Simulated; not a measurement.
Computed with an electronic-structure code, DFT PBE, scalar-relativistic, plane waves, PAW.

Plane waves to 420 eV, a k mesh through Γ of 12×12×8 on the computed 3-atom cell and Gaussian smearing (0.10 eV); no spin polarisation.

```yaml
crystal:
  lattice:
    - [3.73481, 0.00000, 0.00000]
    - [-1.86740, 3.23444, 0.00000]
    - [0.00000, 0.00000, 4.88842]
  atoms:
    - { symbol: Ca, position: [0.00000, 0.00000, 0.00000] }
    - { symbol: Si, position: [0.33333, 0.66667, 0.37645] }
    - { symbol: Si, position: [0.66667, 0.33333, 0.62355] }
```

Q: Is this geometry at equilibrium? Which atom feels the largest force?

A: It isn't. Atom 2 (Si) feels (0.00, 0.00, 2.44) eV/Å, 2.440 eV/Å in size, and symmetry-related atoms feel the same size.

Q: Give all forces and the stress.

A:
```json
{"atom": "Ca1", "Fx": "0.000", "Fy": "0.000", "Fz": "0.000"}
{"atom": "Si2", "Fx": "0.000", "Fy": "0.000", "Fz": "2.440"}
{"atom": "Si3", "Fx": "0.000", "Fy": "0.000", "Fz": "-2.440"}
```
Stress (GPa, compression positive):
```
9.38 0.00 0.00
0.00 9.38 0.00
0.00 0.00 1.63
```

Timing: the PBE single point behind this (3 atoms in its input) took 3.6 s of wall time on one thread (processor not recorded). Command: `dft run input.yaml --threads 1 --pin off --max-ram 1331MiB --backend cpu --events-out ev --progress --plain --runs-dir out`. The program was a development build.
